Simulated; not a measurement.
# CuO (P4/mmm): further runs, part 2 of 2

## (3) Projected density of states, PBEsol

File input.yaml:

```yaml
crystal:
  lattice:
    - [4.160937, 0.0, 0.0]
    - [0.0, 4.160937, 0.0]
    - [0.0, 0.0, 3.887643]
  atoms:
    - { symbol: Cu, position: [0.5, 0.0, 0.5] }
    - { symbol: Cu, position: [0.0, 0.5, 0.5] }
    - { symbol: Cu, position: [0.0, 0.0, 0.0] }
    - { symbol: O, position: [0.0, 0.0, 0.5] }
    - { symbol: O, position: [0.5, 0.0, 0.0] }
    - { symbol: O, position: [0.0, 0.5, 0.0] }
hamiltonian:
  xc: pbesol
  pseudopotentials: { kind: paw }
kpoints:
  mp_grid: { grid: [7, 7, 7] }
scf:
  occupations: { method: fermi_dirac, width: 0.05 }
  n_extra_bands: 15
output:
  forces: true
  stress: true
  eigenvalues: true
  dos: { projected: true, de: 0.05, nscf_kmesh: { grid: [11, 11, 11] } }
```

Potentials or basis: built-in PAW.

The run is started by

```bash
> dft run input.yaml --threads 2 --pin off --max-ram 5632MiB --backend cpu --events-out ev --progress --plain --runs-dir out
```

The log of the run:

```text
Warning: RAYON_NUM_THREADS=2 ignored (pool sized by the plan → 2); use --threads N
scf.n_extra_bands = 15 over 38 filled bands (N_el = 75.0): the run solves 53 bands
Engine: dft, aarch64-unknown-linux-gnu
Pseudopotentials: kind: paw
Pseudopotential: Cu, paw, valence charge 19, recommended cutoff 420 eV (normal), Cu.paw
Pseudopotential: O, paw, valence charge 6, recommended cutoff 420 eV (normal), O.paw
Functional definition: PBEsol
  exchange = pbesol_x
  correlation = pbesol_c
Crystal: 6 atoms, lattice volume = 67.308 Å³
Basis set: ecut = 420 eV, 1309 PW (Γ), exchange–correlation on 60×60×54 points (8 copies of the dense FFT grid, shifted against one another)
Bands: 53, of which v1, the nominal top of the filled ones, is band 38 counted from 1 (37 counted from 0)
Symmetry: 16 space group operations
Space group: P4/mmm (ITA 123), of the structure as read, at distance tolerance 4.1e-5 Å
k-points: 40 of 343
Non-local potential: Cu, projectors of the file, l = 0: 3, l = 1: 2, l = 2: 3, l = 3: 1
Non-local potential: O, projectors of the file, l = 0: 2, l = 1: 2, l = 2: 1
PAW form: soft (Blöchl's): semilocal exchange-correlation on the pseudo side does not see the compensation charge
PAW frozen core: Cu, regenerated for the run's functional, and the local potential with it (the file was generated under x = pbe(κ = 0.804, μ = 0.2195149727645171), c = pbe(β = 0.06672455060314922))
PAW frozen core: O, regenerated for the run's functional, and the local potential with it (the file was generated under x = pbe(κ = 0.804, μ = 0.2195149727645171), c = pbe(β = 0.06672455060314922))
PAW one-centre angular grid: Cu, 590 points (default); XC on 64 Gauss nodes
PAW one-centre angular grid: O, 110 points (default); XC on 64 Gauss nodes
Initial density: superposition of atomic densities (neutral atoms: chi_scale 0, normalization atom), corrected by the library's trained network
Initial wavefunctions: pseudopotential atomic-orbital guess
Functional: x = pbesol(κ = 0.804, μ = 0.12345679012345678), c = pbesol(β = 0.046)
SCF iter   1: F=—  HF=-21443.172759 eV  |F-HF|=—  |Δ(HF+E_count)|=         —  Δρ=1.76e-2  dr2=1.61e-1  ethr=1.77e-3  ⟨swp⟩=5.7  Hψ=8048  notcnv=0  defer=60
preconditioner: auto → LDOS  [metal: Δε(μ)=0.009 eV  Ē_g=15.193 eV  σ=0.050 eV  W_gap=0.04  n_scr=26 (ndim 8)  ℏωp=32.3 eV  f_vac=0.127  D(μ)=3.93/eV (n_scr^D=32)  β→1.0]
SCF iter   2: F=—  HF=-21443.213505 eV  |F-HF|=—  |Δ(HF+E_count)|=   4.07e-2  Δρ=2.69e-2  dr2=2.58e-1  ethr=2.15e-4  ⟨swp⟩=2.1  Hψ=4125  notcnv=0  defer=356
SCF iter   3: F=—  HF=-21443.136896 eV  |F-HF|=—  |Δ(HF+E_count)|=   7.66e-2  Δρ=8.87e-3  dr2=2.95e-2  ethr=2.15e-4  ⟨swp⟩=2.0  Hψ=2913  notcnv=0  defer=356
SCF iter   4: F=—  HF=-21443.130507 eV  |F-HF|=—  |Δ(HF+E_count)|=   6.39e-3  Δρ=2.75e-3  dr2=4.09e-3  ethr=3.93e-5  ⟨swp⟩=2.0  Hψ=2799  notcnv=0  defer=356
SCF iter   5: F=—  HF=-21443.130159 eV  |F-HF|=—  |Δ(HF+E_count)|=   3.48e-4  Δρ=1.08e-3  dr2=6.42e-4  ethr=5.45e-6  ⟨swp⟩=1.1  Hψ=1766  notcnv=0  defer=356
SCF iter   6: F=—  HF=-21443.130099 eV  |F-HF|=—  |Δ(HF+E_count)|=   6.00e-5  Δρ=3.66e-4  dr2=7.21e-5  ethr=8.57e-7  ⟨swp⟩=1.1  Hψ=1868  notcnv=0  defer=355
SCF iter   7: F=—  HF=-21443.130015 eV  |F-HF|=—  |Δ(HF+E_count)|=   8.42e-5  Δρ=1.29e-4  dr2=8.64e-6  ethr=9.61e-8  ⟨swp⟩=2.2  Hψ=2314  notcnv=0  defer=355
SCF iter   8: F=—  HF=-21443.130014 eV  |F-HF|=—  |Δ(HF+E_count)|=   3.41e-7  Δρ=4.70e-5  dr2=1.19e-6  ethr=1.15e-8  ⟨swp⟩=1.1  Hψ=1768  notcnv=0  defer=355
SCF iter   9: F=—  HF=-21443.130014 eV  |F-HF|=—  |Δ(HF+E_count)|=   1.93e-8  Δρ=2.40e-5  dr2=3.05e-7  ethr=1.59e-9  ⟨swp⟩=1.3  Hψ=1782  notcnv=0  defer=355
SCF iter  10: F=-21443.130014 eV  HF=-21443.130014 eV  |F-HF|=2.21e-8  |Δ(HF+E_count)|=   2.14e-8  Δρ=6.48e-6  dr2=2.25e-8  ethr=1.33e-10  ⟨swp⟩=9.5  Hψ=9498  notcnv=0
SCF 1 converged in 10 iterations: F = -21443.130014 eV  dr2 = 2.25e-8
NSCF: frozen V_eff on 126 k-points
SCF converged after 10 iterations
Free energy (F): -21443.130014 eV
Harris-Foulkes:  -21443.130014 eV  (|F-HF|=2.21e-8)
Internal energy: -21443.098734 eV  (E = F + TS)
E sigma→0 (E₀):  -21443.114374 eV
Entropy (-TS):   -0.031280 eV (-5.213 meV/atom)
Fermi energy:    9.875471 eV
--- Per-component energies (eV) ---
  E_band       = -1423.569453
  E_kinetic    = 1409.314191
  E_local      = -16071.452964  (includes V_loc(G=0)·N_el)
  E_nonlocal   = 1328.780637
  E_hartree    = 6991.524634
  E_xc         = -478.913882
  E_vxc        = -617.816645  (∫ρ·V_xc dr)
  E_paw        = -5336.243875  (= ΣΔE_a)
  E_vpaw       = -1455.445091  (= ΣTr[D̂ρ^β])
  E_aug_tail   = 0.007938  (compensation charges beyond the density's cutoff)
  E_ewald      = -9286.839884
  E_core_change = 0.724470  (= ΣΔE_core)
  E_smearing   = -0.031280  (= −TS)
  E_closure    = 0.000000  (closes the sum)
  Σ components = -21443.130014   (vs F -21443.130014, Δ=0.00e0)
--- Forces (eV/Å), atoms counted from 1 ---
  atom   1  Cu    -0.00000000    -0.00000000    -0.00000000
  atom   2  Cu    -0.00000000     0.00000000     0.00000000
  atom   3  Cu     0.00000000     0.00000000     0.00000000
  atom   4  O     -0.00000000     0.00000000     0.00000000
  atom   5  O      0.00000000    -0.00000000     0.00000000
  atom   6  O      0.00000000     0.00000000     0.00000000
  max |Σ_I F_I| component: 4.90e-28 eV/Å
--- Stress (GPa, compression-positive) ---
       -4.175230       0.000000       0.000000
        0.000000      -4.175230       0.000000
        0.000000       0.000000      -8.158398
  P = ⅓ Tr σ = -5.5030 GPa (-55.030 kbar)
--- Band table (eV; the first three rows and the last of 40) ---
  k-point 0: bands = ["-102.4189", "-101.9320", "-101.9311", "-60.0127", "-59.9078", "-59.9078", "-59.6055", "-59.6043", "-59.5147", "-59.5147", "-59.2877", "-59.2877", "-9.8899", "-7.8491", "-7.4188", "3.8763", "4.0295", "4.0295", "6.5718", "6.5718", "6.6000", "6.9003", "6.9730", "6.9776", "7.0505", "7.0505", "7.5162", "7.5369", "7.6377", "7.8537", "7.8537", "8.0829", "8.1485", "8.1485", "8.3663", "8.3958", "8.3961", "8.3961", "8.4899", "11.0942", "15.8186", "17.3085", "18.5815", "18.5815", "20.8018", "21.4139", "23.1128", "24.0253", "24.0253", "25.4756", "25.4756", "27.7275", "27.7612"]
  k-point 1: bands = ["-102.4189", "-101.9321", "-101.9310", "-60.0127", "-59.9077", "-59.9077", "-59.6056", "-59.6043", "-59.5147", "-59.5147", "-59.2877", "-59.2877", "-9.8199", "-7.8591", "-7.3769", "3.6046", "4.0539", "4.0539", "5.9109", "5.9498", "6.0866", "6.0866", "6.9328", "7.0166", "7.4280", "7.4280", "7.6065", "7.6180", "7.6180", "7.6318", "8.0676", "8.0884", "8.2129", "8.2129", "8.3665", "8.6414", "8.7945", "8.7945", "8.8813", "11.7852", "16.1459", "17.7399", "18.3616", "18.3616", "20.0181", "22.2123", "23.2512", "23.5940", "23.5940", "25.8377", "25.8377", "26.1380", "28.7426"]
  k-point 2: bands = ["-102.4189", "-101.9321", "-101.9310", "-60.0127", "-59.9077", "-59.9077", "-59.6058", "-59.6043", "-59.5148", "-59.5148", "-59.2876", "-59.2876", "-9.6484", "-7.8957", "-7.2802", "3.1621", "4.1327", "4.1327", "4.6892", "4.9580", "5.5045", "5.5045", "7.0203", "7.0579", "7.1680", "7.1680", "7.5221", "7.7015", "7.9406", "7.9406", "8.0268", "8.3670", "8.4698", "8.4698", "8.4870", "8.9038", "9.3127", "9.3127", "9.5124", "13.2458", "16.8156", "17.8793", "17.8793", "18.8782", "19.2416", "23.0712", "23.0712", "23.4306", "23.6743", "24.6331", "25.9371", "25.9371", "26.9100"]
  k-point 39: bands = ["-102.4189", "-101.9316", "-101.9315", "-60.0129", "-59.9079", "-59.9079", "-59.6049", "-59.6048", "-59.5200", "-59.5093", "-59.2927", "-59.2829", "-9.2612", "-7.4722", "-7.4333", "1.9528", "2.5338", "2.5423", "4.4995", "4.5728", "4.5777", "4.7942", "5.1279", "7.2950", "7.5831", "7.6333", "7.8235", "7.8856", "7.8885", "8.0380", "8.4806", "8.6869", "8.8302", "9.4249", "9.9765", "10.8892", "10.9380", "10.9942", "11.0204", "12.0331", "16.6046", "17.8429", "17.8823", "18.8780", "18.8821", "21.1099", "21.3168", "23.8096", "25.6340", "26.0239", "26.5277", "26.6683", "27.6220"]
```

Wall time 15 s (2 threads of Arm Neoverse V2, shared host); peak memory 0.44 GiB.

What came out:

```yaml
Free_energy: -21443.1300 eV
Pressure: -5.5 GPa
Band_gap_on_the_k_mesh: none (metal or under the smearing width)
Density_of_states_at_the_Fermi_level: 3.99 states/eV per cell
```

States per cell in windows of 0.5 eV (zero at the Fermi level; states under -8 eV left out):
| from (eV) | total | Cu 3d | O 2p | Cu 4s | O 2s | Cu 3p |
| --- | --- | --- | --- | --- | --- | --- |
| -8.0 | 0.19 | 0.04 | 0.12 | 0.03 | 0.00 | 0.00 |
| -7.5 | 1.15 | 0.24 | 0.74 | 0.16 | 0.01 | 0.00 |
| -7.0 | 1.46 | 0.29 | 0.98 | 0.17 | 0.02 | 0.00 |
| -6.5 | 1.77 | 0.33 | 1.26 | 0.14 | 0.02 | 0.00 |
| -6.0 | 1.65 | 0.28 | 1.29 | 0.03 | 0.01 | 0.00 |
| -5.5 | 2.82 | 1.16 | 1.54 | 0.07 | 0.02 | 0.00 |
| -5.0 | 2.48 | 1.08 | 1.34 | 0.02 | 0.01 | 0.00 |
| -4.5 | 2.20 | 0.96 | 1.20 | 0.01 | 0.01 | 0.00 |
| -4.0 | 1.49 | 0.76 | 0.70 | 0.01 | 0.00 | 0.00 |
| -3.5 | 1.04 | 0.64 | 0.39 | 0.01 | 0.00 | 0.00 |
| -3.0 | 2.59 | 1.90 | 0.58 | 0.09 | 0.01 | 0.00 |
| -2.5 | 8.07 | 7.47 | 0.47 | 0.09 | 0.02 | 0.00 |
| -2.0 | 6.66 | 6.00 | 0.49 | 0.11 | 0.04 | 0.00 |
| -1.5 | 5.09 | 3.73 | 1.12 | 0.11 | 0.07 | 0.00 |
| -1.0 | 3.44 | 1.82 | 1.42 | 0.07 | 0.08 | 0.00 |
| -0.5 | 2.82 | 1.34 | 1.36 | 0.04 | 0.04 | 0.00 |
| 0.0 | 1.50 | 0.73 | 0.70 | 0.02 | 0.02 | 0.00 |
| 0.5 | 1.18 | 0.56 | 0.58 | 0.01 | 0.01 | 0.00 |
| 1.0 | 0.40 | 0.18 | 0.20 | 0.01 | 0.00 | 0.00 |
| 1.5 | 0.06 | 0.01 | 0.00 | 0.03 | 0.01 | 0.00 |
| 2.0 | 0.14 | 0.01 | 0.02 | 0.06 | 0.02 | 0.00 |
| 2.5 | 0.25 | 0.02 | 0.04 | 0.09 | 0.03 | 0.00 |
| 3.0 | 0.52 | 0.03 | 0.08 | 0.18 | 0.03 | 0.00 |
| 3.5 | 0.60 | 0.03 | 0.11 | 0.23 | 0.03 | 0.00 |
| 4.0 | 0.35 | 0.02 | 0.08 | 0.15 | 0.01 | 0.00 |
| 4.5 | 0.25 | 0.01 | 0.05 | 0.13 | 0.02 | 0.00 |
| 5.0 | 0.27 | 0.00 | 0.03 | 0.15 | 0.02 | 0.00 |
| 5.5 | 0.49 | 0.01 | 0.06 | 0.24 | 0.03 | 0.00 |
| 6.0 | 0.77 | 0.02 | 0.10 | 0.39 | 0.04 | 0.00 |
| 6.5 | 0.67 | 0.01 | 0.07 | 0.35 | 0.03 | 0.00 |
| 7.0 | 0.66 | 0.01 | 0.06 | 0.34 | 0.02 | 0.00 |
| 7.5 | 1.31 | 0.01 | 0.10 | 0.41 | 0.02 | 0.00 |

Caveat: the pressure holds a Pulay correction of +0.7 GPa for the finite cutoff; an odd number of electrons without spin polarisation forces a metal; a magnetic or distorted state may lie lower; the run has no spin polarisation; semilocal functionals often make such compounds metallic where correlation or magnetic order opens a gap, which also shifts bond lengths; the PAW data sets come from PBE, with cores solved anew for the run's functional, which leaves a small shift of forces and pressure.
